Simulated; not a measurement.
Structures of Ba2ZrS4: which is lowest?

Plane-wave DFT with scalar-relativistic PAW potentials, cutoff 420 eV, Γ-centred meshes chosen by cell and gap, Gaussian smearing with energies taken to zero width. Every cell was relaxed (cell and atoms) in a run of its own, within the symmetry of its start. Functional: PBE.

Relaxed structures (starts from databases or built by putting these elements on another compound's sites):
A. P4/mmm, 7 atoms in the computed cell, a = 7.335 Å, c = 4.057 Å; sites (symmetry × multiplicity) Ba mmm. × 2, Zr 4/mmm × 1, S m.2m × 4; start: built
B. I4/mmm, 7 atoms in the computed cell, a = 4.993 Å, c = 15.809 Å; sites (symmetry × multiplicity) Ba 4mm × 4, Zr 4/mmm × 2, S 4mm × 4 + mmm. × 4; start: database

Question: Rank them by energy. Could pressure change the order?

Answer:
```tsv
structure	group	E − E(lowest) (meV/atom)	V (Å³/atom)	gap on mesh (eV)
B	I4/mmm	0.0	28.15	0.61
A	P4/mmm	359	31.19	0.00
```

B is lowest, 359 meV/atom under A. The lowest is also the densest of these, so pressure wouldn't bring one of the others in at first order. Other structures may lie lower than all of these, and vibrations aren't counted.

Spin-orbit coupling is left out, which matters for the bands of heavy elements.

Timing: of two timed runs behind this (PBE cell relaxation; inputs of 7 atoms), the shorter needed 65 s of wall time and the longer 2.5 min, on 1 to 2 threads of Arm Neoverse V1 or Arm Neoverse V2. Launch command of the longer: `dft run input.yaml --threads 1 --pin off --max-ram 2560MiB --backend cpu --events-out ev --progress --plain --runs-dir out`. The hosts were shared, and the program was a development build.
